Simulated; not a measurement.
The system is Te2Au.

```
Au Te
1.0
     3.59735   -2.20730    0.00000
     3.59735    2.20730    0.00000
    -0.00336    0.00000    5.07030
Au Te
1 2
Direct
  0.00000 0.00000 0.00000
  0.31065 0.31065 0.71167
  0.68935 0.68935 0.28833
```

Base run:

* Program: an electronic-structure code
* Functional: revPBE
* Potentials or basis: built-in PAW
* Cutoff: 420 eV (not typed: the program's choice for these potentials)
* k mesh: 7 × 7 × 5
* Occupations: fermi-dirac, width 0.05 eV
* Spin: no spin polarisation

Its results: band gap on the k mesh none (metal or under the smearing width); pressure 2.7 GPa; largest force 0.309 eV/Å.

Task: After a change of settings the same cell gave: band gap on the k mesh none (metal or under the smearing width); pressure 7.0 GPa; largest force 0.434 eV/Å. Which change was it?
A. functional from revPBE to RPBE
B. functional from revPBE to PBEsol
C. functional from revPBE to BLYP

Result: C.

Caveats: spin-orbit coupling is left out, which moves the levels of the heavy elements; the PAW data sets come from PBE, with cores solved anew for the run's functional, which leaves a small shift of forces and pressure.

Wall time of the runs with 3 atoms in the input: BLYP band structure, 11 s; PBEsol band structure, 12 s; RPBE band structure, 12 s; revPBE band structure, 16 s. They ran on 2 threads of Arm Neoverse V1. The times give a sense of scale, and aren't a controlled comparison. The hosts were shared, and the program was a development build.
